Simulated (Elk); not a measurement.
## Ce under changes of volume

One of the cells (35.058 Å³/atom); the others are scaled copies at fixed shape and fractional positions:

```
CELL_PARAMETERS angstrom
0.00000 2.59769 2.59769
2.59769 0.00000 2.59769
2.59769 2.59769 0.00000
ATOMIC_POSITIONS crystal
Ce 0.00000 0.00000 0.00000
```

```yaml
Program: Elk 11.2.3 (patched build)
Functional: PBE
Potentials_or_basis: APW+lo converged
rgkmax: 10
k_mesh: 9 × 9 × 9
Occupations: fermi-dirac, width 0.05 eV
Spin: collinear spin, ferromagnetic start
Seed_fields_in_the_spheres: "[1.0] a.u."
```

```csv
volume (Å³/atom),energy over the lowest point (meV/atom),moment (μB per cell)
32.309,0.00,0.00
32.996,?,?
33.684,44.72,0.64
35.058,89.82,0.91
35.746,111.48,1.00
36.433,134.10,1.09
```

What does the run at 32.996 Å³/atom give?

Energy over the lowest point 22.56 meV/atom; moment 0.36 μB per cell.

Worked out: A Birch-Murnaghan fit of order 3 (a polynomial in V^(-2/3)) to the other rows has no minimum within the range. It gives 22.38 meV/atom at 32.996 Å³/atom, against the run's 22.56. A parabola through the other rows of the moment, of slope 0.418 μB per Å³/atom there, gives 0.33 μB, against the run's 0.36.

Energies are extrapolated to zero smearing.

Caveats: no other magnetic states were tried; the magnetic or orbital state may not be the lowest; some core charge leaks from the spheres.

Run times: 6 timed runs behind this (PBE equation of state) needed 38 s to 1.8 min of wall time each (median 44 s), on 4 threads of Intel Xeon Platinum 8375C (Ice Lake). Launch command: `OMP_NUM_THREADS=4 elk`. The hosts were shared with other jobs.
